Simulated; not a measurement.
**La4Pb3: field gradients at two levels of theory**

Cell: a Materials Project structure (computed, not necessarily an observed phase), taken as it stands.

Space group I-43d (No. 220); a = 9.9259 Å.

| site | Wyckoff | site symmetry | x | y | z |
| --- | --- | --- | --- | --- | --- |
| La | 16c | .3. | 0.1814 | 0.8186 | 0.3186 |
| Pb | 12b | -4.. | 0.5000 | 0.2500 | 0.1250 |

One atom of each set is listed; the run and its k-mesh use a cell of 14 atoms with edges of 8.60, 8.60, 8.60 Å.

First run. The numbers come from a DFT calculation (PBE, plane waves and PAW, scalar-relativistic, 420 eV cutoff, Γ-centred 5×5×5 k-points, Fermi–Dirac smearing 0.05 eV).

```json
{"site": "La", "V_zz (10²¹ V/m²)": "-4.48", "η": "0.00"}
{"site": "Pb", "V_zz (10²¹ V/m²)": "12.61", "η": "0.00"}
```

Second run. The same atoms and settings, except that the functional is r2SCAN and the cutoff is 500 eV.

(1) What does the second run give?

## Answers

(1) 

| site | V_zz | η | change of V_zz |
| --- | --- | --- | --- |
| La | -4.47 | 0.00 | +0.01 |
| Pb | 12.94 | 0.00 | +0.33 |

The largest change of V_zz is on Pb, from 12.61 to 12.94. In per cent, |V_zz| changes by 0 on La, +3 on Pb (all sites that start above 2).

The run finds no gap above 0.1 eV (a metal, or nearly one), so the gradients can move by 10 % or more with the k-mesh. Spin–orbit coupling is left out, which by the program's warning shifts gradients at and beside heavy atoms such as Pb by some per cent, and by up to a factor of two.

Cost: of two timed runs behind this (inputs of 14 atoms), the shorter took 1.8 min of wall time and the longer 3.7 min, on one thread of Arm Neoverse V1. Launch command: `dft run input.yaml --threads 1 --pin off --max-ram 2560MiB --backend cpu --events-out ev --progress --plain --runs-dir out`. The hosts were shared, so the times are rough. The program was a development build.
